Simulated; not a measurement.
# CrCuO₂: reading a single point

```yaml
crystal:
  lattice:
    - [2.98051, 0.00000, 0.00000]
    - [-1.49026, 2.58120, 0.00000]
    - [0.00000, 0.00000, 11.42497]
  atoms:
    - { symbol: Cu, position: [0.33330, 0.66670, 0.25000] }
    - { symbol: Cu, position: [0.66660, 0.33330, 0.75000] }
    - { symbol: O, position: [0.33330, 0.66670, 0.08810] }
    - { symbol: O, position: [0.66660, 0.33330, 0.58810] }
    - { symbol: O, position: [0.33330, 0.66670, 0.41190] }
    - { symbol: O, position: [0.66670, 0.33340, 0.91190] }
    - { symbol: Cr, position: [0.00000, 0.00000, 0.00000] }
    - { symbol: Cr, position: [0.00000, 0.00000, 0.50000] }
```

The numbers come from plane-wave PAW DFT: r2SCAN, collinear spin, 500 eV, 9×9×2 Γ-centred k points, fermi-dirac occupations (width 0.1 eV). Nothing was relaxed.

Magnetic state (reached from a saved solution, and it need not be the lowest): Cr7 up, Cr8 down.

**Question.** Describe some of the short contacts.

**Answer.** Cu–O at 1.85 Å: least valence density 0.80 e/Å³ and ELF 0.22 there. O–Cr at 1.99 Å: least valence density 0.59 e/Å³ and ELF 0.12 there. Both are smooth PAW fields, read partly inside the augmentation spheres.

**Question.** Is there a gap, and of what kind?

**Answer.** The gap is 1.94 eV, indirect or between spins (the least direct gap found is 2.34 eV).

**Question.** How is the charge shared?

**Answer.** Bader charges in e: Cr +1.83, Cu +0.59, O -1.21. In the mean Cr gives up most and O takes most.

**Question.** Is it stable against the elements?

**Answer.** -1.76 eV an atom against the elements' usual phases (free molecules for gases, crystals otherwise, with no correction for O₂ or N₂), so it is bound against them; other compounds may still compete. Relaxing would lower it.

**Question.** What is the character of the valence top and the conduction bottom?

**Answer.** Within 0.7 eV of the edges, the states project mainly on Cu d (37 %), Cr d (35 %) and O p (19 %) below the gap and on Cr d (54 %) and Cu s (12 %) above it.

Origin: a database entry at a rescaled volume.

The run behind this (8 atoms in its input) needed 4.5 min on one thread (processor not recorded). The program was a development build.
